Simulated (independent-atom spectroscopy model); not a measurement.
# K2Ga3: spectra and optical constants from atomic data

Ahead of a measurement on K2Ga3, estimate its fluorescence spectrum, its X-ray refractive index, its attenuation of X-rays and its thin-foil X-ray spectrum.

The numbers are computed with independent-atom spectroscopy model (version 2): independent atoms, textbook formulas over atomic cross sections; no chemical shifts or fine structure; level and line energies, yields and scattering factors come from tables.

## 1. What is given

```
formula          : K2Ga3
density          : 3.5 g/cm³ (from a DFT-relaxed cell)
molar mass       : 287.37 g/mol
atoms per volume : 36.7 per nm³
```

```csv
element,atoms (%),mass (%)
K,40.0,27.2
Ga,60.0,72.8
```

## 2. Fluorescence lines

Model: primary fluorescence of a thick sample under monochromatic X-rays (Sherman equation, cascade cross sections of xraylib); no secondary enhancement or detector response; lines over 1 keV and 0.3 percent, close pairs merged; depth is the 1/e depth of the way in and out.

Settings:

```json
{
  "elements": ["K", "Ga"],
  "counts": [2, 3],
  "density": 3.5,
  "photon_energy": 12.0,
  "incidence_angle": 45,
  "take_off_angle": 45
}
```

Units: density in g/cm³, photon_energy in keV, incidence_angle in degrees, take_off_angle in degrees.

## 3. δ and β against photon energy

Model: refractive index n = 1 - delta + i beta from Henke atomic scattering factors, independent atoms (rough under about 100 eV); 1/e length of the intensity, critical angle sqrt(2 delta) where beta is under 0.3 delta.

Settings:

```json
{
  "elements": ["K", "Ga"],
  "counts": [2, 3],
  "density": 3.5,
  "photon_energy": [91.84, 206.0, 369.0, 392.4, 524.9, 2293.2, 5350.0, 5414.7, 11100.0, 17479.3]
}
```

Units: density in g/cm³, photon_energy in eV.

## 4. How far X-rays get

Model: mass attenuation by the mixture rule over the Elam, Ravel and Sieber tables (photoabsorption, coherent and incoherent scattering); narrow-beam half-value layer.

Settings:

```json
{
  "elements": ["K", "Ga"],
  "counts": [2, 3],
  "density": 3.5,
  "photon_energy": [5, 15, 16.3, 30, 50, 80, 100, 122.1, 129.0, 332.0]
}
```

Units: density in g/cm³, photon_energy in keV.

## 5. X-ray lines from a thin foil

Model: thin-foil X-ray emission: photons = atoms x relativistic binary-encounter-Bethe cross section (averaged denominator) with Coster-Kronig feeding x tabulated yield and branching; no absorption or detector response; main K, L (from Ca) and M (from Gd) lines over 0.5 percent, close pairs merged.

Settings:

```json
{
  "elements": ["K", "Ga"],
  "counts": [2, 3],
  "density": 3.5,
  "beam_energy": 120.0,
  "range_end": 10
}
```

Units: density in g/cm³, beam_energy in keV, range_end in keV.

What does the calculation give? Wanted: strongest fluorescence line; depth of that line; strongest thin-foil line.

The runs gave:

| quantity | value |
| --- | --- |
| strongest fluorescence line | Ga Kα1+2, 9.243 keV |
| depth of that line | 11.1 μm |
| δ, β at 17479 eV | 2.19e-06, 9.05e-08 |
| 1/e length at 17479 eV | 62.4 μm |
| critical angle there | 0.120° |
| half-value layer at 5.000 and 332.0 keV | 0.00647 and 19.0 mm |
| strongest thin-foil line | Ga Lα1+2, 1.098 keV |

**Reading.** In the fluorescence the strongest is Ga Kα1+2 at 9.243 keV; Ga gives 99 % of the summed signal with 60 % of the atoms. The 1/e length at 17479 eV is 1100 times that at 91.84 eV. Compton scattering overtakes photoabsorption between 129.0 and 332.0 keV. In the thin-foil spectrum the strongest is Ga Lα1+2 at 1.098 keV; Ga gives 76 % of the summed signal with 60 % of the atoms. Ga Kα1+2 follows closely at 83 %. Bonding is absent from the model, so shifts and fine structure near edges are missing.
